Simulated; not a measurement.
NaRhO$_{2}$: frozen-core PAW against all-electron methods

```
CELL_PARAMETERS angstrom
1.55867 0.89990 5.09169
-1.55867 0.89990 5.09169
0.00000 -1.79980 5.09169
ATOMIC_POSITIONS crystal
Na 0.00000 0.00000 0.00000
Rh 0.50000 0.50000 0.50000
O 0.76592 0.76592 0.76592
O 0.23408 0.23408 0.23408
```

Atom numbers follow the list: Na1, Rh2, O3, O4.

The cell is the one relaxed in the Materials Project (mp-8830), not relaxed further here; entries there can be hypothetical.

Methods: DFT, r2SCAN, PAW with the program's default frozen-core files, scalar-relativistic; DFT, r2SCAN, all-electron PAW with datasets made for the crystal, scalar-relativistic; DFT, r2SCAN, all-electron LAPW, scalar-relativistic.

For PAW: a Γ-centred 9×9×9 k mesh, Fermi–Dirac smearing of 0.03 eV, cutoff 500 eV, no spin polarisation; the PAW files were made with PBE, and the program remakes their frozen cores for this functional. The crystal-made all-electron datasets (AE datasets) take a cutoff of 440 eV at this cell. LAPW targets a basis error of 1 meV/atom. The runs share mesh, smearing and spin set-up. Plane-wave (PAW) pressures include the program's estimate of the Pulay term.

Stress and pressure are positive in compression.

No spin–orbit coupling: at heavy atoms the gradients can be off by tens of per cent for that reason.

Levels count from the top of the valence band.

| quantity | PAW | AE datasets | LAPW |
| --- | --- | --- | --- |
| pressure (GPa) | -0.15 | -0.24 | -0.25 |
| stress xx (GPa) | -0.29 | -0.40 | -0.40 |
| stress zz (GPa) | 0.14 | 0.06 | 0.05 |
| force on O3, z (eV/Å) | 0.080 | 0.089 | 0.090 |
| band gap (eV) | 1.812 | 1.809 | 1.810 |
| highest filled level at T (eV) | -0.057 | -0.058 | -0.057 |
| lowest empty level at T (eV) | 3.110 | 3.103 | 3.105 |
| highest filled level at H0 (eV) | -0.308 | -0.307 | -0.306 |
| lowest empty level at H0 (eV) | 2.374 | 2.370 | 2.372 |
| highest filled level at S2 (eV) | -0.320 | -0.318 | -0.317 |
| lowest empty level at S2 (eV) | 2.388 | 2.384 | 2.386 |
| field gradient Vzz at Na1 (10²¹ V/m²) | -0.44 | -0.45 | – |
| field gradient Vzz at Rh2 (10²¹ V/m²) | -0.46 | -0.07 | – |
| field gradient Vzz at O3 (10²¹ V/m²) | -4.30 | -4.29 | – |

PAW's pressure differs from the LAPW value by +0.10 GPa.

Time and hardware: 3 timed runs behind this (inputs of 4 atoms) took 28 to 53 s of wall time each, on one thread of Intel Xeon Platinum 8488C (Sapphire Rapids). Launch command: `dft run input.yaml --threads 1 --pin off --max-ram 4096MiB --backend cpu --events-out ev --progress --plain --runs-dir out`. The hosts were shared, so the times are rough. The program was a development build.
